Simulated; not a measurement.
P: equation of state with BLYP

Crystal: P.

```
P
1.0
     1.64774   -5.46504    0.00000
     1.64774    5.46504    0.00000
     0.00000    0.00000    4.54364
P
4
Direct
  0.90414 0.09586 0.58882
  0.09586 0.90414 0.41118
  0.59586 0.40414 0.08882
  0.40414 0.59586 0.91118
```

```json
{"Program": "unnamed code", "Task": "equation of state", "Functional": "BLYP", "Potentials or basis": "built-in PAW", "Cutoff": "420 eV", "Density cutoff": "1680 eV", "k mesh": "8 × 8 × 6", "Occupations": "fermi-dirac, width 0.05 eV", "Spin": "no spin polarisation"}
```

```json
{"Equilibrium volume": "22.41 Å³/atom (rough: see the caveat)", "Bulk modulus at fixed shape and positions": "57 GPa (rough)"}
```

Energy against volume, from the lowest point:
| volume (Å³/atom) | energy (meV/atom) |
| --- | --- |
| 19.230 | 101.83 |
| 19.639 | 73.29 |
| 20.049 | 50.00 |
| 20.458 | 31.46 |
| 20.867 | 17.21 |
| 21.276 | 6.85 |
| 21.685 | 0.00 |

All runs of the series together: 49 s on 2 threads of AMD EPYC 7R43 64-Core Processor (Zen 3), with other jobs on the host.

Caveat: the potentials were made for another functional, which shifts forces and pressure; the minimum lies near or beyond the end of the volumes run; the cell was scaled at fixed shape and fractional positions, which overstates the stiffness of a crystal with free parameters, most of all of layers and chains.
